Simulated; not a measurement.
**K4BeAs2, a database entry at a rescaled volume**

```yaml
crystal:
  lattice:
    - [2.82382, 4.89100, 0.00000]
    - [-2.82382, 4.89100, 0.00000]
    - [0.00000, -3.26067, 8.54995]
  atoms:
    - { symbol: Be, position: [0.00000, 0.00000, 0.00000] }
    - { symbol: K, position: [0.37615, 0.37615, 0.12845] }
    - { symbol: K, position: [0.62385, 0.62385, 0.87155] }
    - { symbol: As, position: [0.07985, 0.07985, 0.23955] }
    - { symbol: As, position: [0.92015, 0.92015, 0.76045] }
    - { symbol: K, position: [0.20833, 0.20833, 0.62499] }
    - { symbol: K, position: [0.79167, 0.79167, 0.37501] }
```

Method: PBEsol, no spin polarisation; PAW, plane waves to 420 eV, 5×5×5 Γ-centred mesh, fermi-dirac occupations (width 0.1 eV), atoms fixed.

(1) How is the charge shared?

(2) Metal or insulator? Give the gap.

(3) Which orbitals make up the band edges?

(4) Which atom feels the largest force, and which way?

Origin: a database entry at a rescaled volume.

## Answers

(1) Bader charges in e: K +0.72, Be +1.37, As -2.12. In the mean Be gives up most and As takes most.

(2) The gap is 0.90 eV, indirect (the least direct gap found is 0.93 eV).

(3) Within 0.7 eV of the edges, the states project mainly on As p (89 %) below the gap and on K s (64 %) and As s (18 %) above it.

(4) The largest is on As4 (and as large on other atoms): 0.34 eV/Å, components (0.00, 0.00, 0.34). It makes 180° with the line to a nearest neighbour, Be1 at 2.05 Å, pointing away from it.

Cost: the run behind this (7 atoms in its input) took 54 s of wall time on one thread (processor not recorded). The program was a development build.
